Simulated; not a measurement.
**EuN: one input, then a changed one**

The cell is COD entry 9008631, as deposited and not checked against the literature; nothing was relaxed. The listed cell was then made from it by scaling, straining or moving an atom.

First run: DFT, PBE, all-electron LAPW, scalar-relativistic.

Command: `dft run input.yaml --threads 1 --pin off --max-ram 3072MiB --backend cpu --events-out ev --progress --plain --runs-dir out` The run took 120 s on 1 thread of Arm Neoverse V1, with other jobs on the host.

```yaml
crystal:
  lattice:
    - [0.0, 2.43179, 2.507]
    - [2.43179, 0.0, 2.507]
    - [2.43179, 2.43179, 0.0]
  atoms:
    - { symbol: Eu, position: [0.0, 0.0, 0.0], spin: 7.0 }
    - { symbol: "N", position: [0.5, 0.5, 0.5] }
magnetization:
  spin_polarized: true
kpoints:
  mp_grid: { grid: [11, 11, 11] }
scf:
  occupations: { method: fermi_dirac, width: 0.03 }
hamiltonian:
  xc: pbe
  pseudopotentials: { kind: all_electron, lapw: { basis_error: 0.0005 } }
output:
  forces: true
  stress: true
  eigenvalues: true
```

Result: converged; pressure 11.21 GPa; moment 6.00 μB; 15 SCF iterations.

Semilocal functionals without a Hubbard term describe localised f shells poorly; where the shell is localised, the real material differs.

No spin–orbit coupling, which matters for the heavy atoms here.

The input is then changed:

```diff
@@ -14,5 +14,5 @@
   occupations: { method: fermi_dirac, width: 0.03 }
 hamiltonian:
-  xc: pbe
+  xc: pbesol
   pseudopotentials: { kind: all_electron, lapw: { basis_error: 0.0005 } }
 output:
```

Task: What does the second run give?

Result: It converged; pressure 4.98 GPa; moment 6.00 μB; 15 SCF iterations.

The results part of its log:

```
SCF 1 converged in 15 iterations: F = -296456.135149 eV  dr2 = 1.82e-10
SCF converged after 15 iterations
Magnetization: 6.0000 μB (24.0000 up, 18.0000 down)
Absolute magnetization: 6.7479 μB (∫|ρ↑−ρ↓|)
Spin contamination: 0.2022 ħ² per cell (⟨S²⟩ above its minimum at these occupations)
Per-site moments (μB) at R_I (Å): [(6.252525595362844, 1.4338127487289836), (-0.35720863808387904, 0.9979772150345216)]
Free energy (F): -296456.135149 eV
Harris-Foulkes:  -296456.135149 eV  (|F-HF|=6.98e-10)
Internal energy: -296456.126153 eV  (E = F + TS)
E sigma→0 (E₀):  -296456.130651 eV
Entropy (-TS):   -0.008996 eV (-4.498 meV/atom)
Fermi energy:    16.990556 eV
--- Per-component energies (eV) ---
  E_band       = -3768.299973
  E_kinetic    = 321234.731679
  E_xc         = -6697.106260
  E_electrostatic = -610993.751572  (all electrons and nuclei)
  E_smearing   = -0.008996  (= −TS)
  E_closure    = 0.000000  (closes the sum)
  E_atoms      = -296434.719809  (free atoms, spherical and without spin; not in F)
  Σ components = -296456.135149   (vs F -296456.135149, Δ=0.00e0)
  Basis errors (estimates in eV, not in F): energy 1.1e-4 per atom: plane waves 9.1e-5 (5.3e-5 summed), levels above the bands 4.3e-87, relativity 8.5e-8, radial functions 2.2e-5, core shells 5.1e-10; eigenvalues (radial functions only) 1.7e-6; not estimated: angular momenta, meshes, grids; target (lapw.basis_error) 5.0e-4; muffin-tin radii N 0.998 Å, Eu 1.434 Å
--- Forces (eV/Å), atoms counted from 1 ---
  atom   1  Eu    -0.00000000     0.00000000     0.00000000
  atom   2  N      0.00000000    -0.00000000    -0.00000000
  max |Σ_I F_I| component: 9.47e-30 eV/Å
--- Stress (GPa, compression-positive) ---
        7.105626       0.000000      -0.000000
        0.000000       7.105626      -0.000000
       -0.000000      -0.000000       0.716400
  P = ⅓ Tr σ = 4.9759 GPa (49.759 kbar)
--- Band table (eV; the first three rows and the last of 252) ---
  k-point 0 ↑: bands = ["-356.2772", "-327.9719", "-239.3795", "-239.3795", "-239.3589", "-116.0466", "-116.0419", "-116.0292", "-116.0292", "-116.0259", "-23.4554", "-1.4779", "-1.4779", "-1.4627", "4.4361", "15.5286", "15.5670", "15.5670", "16.3660", "16.7175", "16.7314", "16.7314", "18.4064", "18.5686", "18.5686", "19.9713", "20.2848", "20.2848", "21.0964", "22.5369"]
  k-point 1 ↑: bands = ["-356.2772", "-327.9719", "-239.3795", "-239.3795", "-239.3589", "-116.0466", "-116.0419", "-116.0292", "-116.0292", "-116.0259", "-23.4435", "-1.6482", "-1.4850", "-1.4796", "4.6375", "15.3906", "15.5019", "15.5252", "16.3694", "16.6951", "16.7027", "16.7287", "17.9877", "18.1479", "18.2201", "20.2575", "20.4777", "20.5343", "21.6383", "23.0417"]
  k-point 2 ↑: bands = ["-356.2772", "-327.9719", "-239.3795", "-239.3795", "-239.3589", "-116.0466", "-116.0419", "-116.0292", "-116.0292", "-116.0259", "-23.4113", "-2.0709", "-1.5136", "-1.5039", "5.1357", "14.8984", "15.3617", "15.3920", "16.3848", "16.6365", "16.6375", "16.7297", "17.3363", "17.5237", "17.5909", "20.7037", "21.0758", "21.1715", "22.7876", "24.2175"]
  k-point 125 ↓: bands = ["-356.5181", "-322.8281", "-234.2662", "-234.2662", "-234.2253", "-111.0756", "-111.0188", "-110.9011", "-110.8918", "-110.8918", "-20.5041", "-0.8506", "-0.0839", "0.0816", "4.3898", "16.2563", "16.2746", "16.4100", "18.0678", "20.9442", "20.9598", "21.0450", "21.0526", "21.2179", "21.5406", "21.6221", "25.6932", "26.0921", "26.4715", "27.1424"]
```
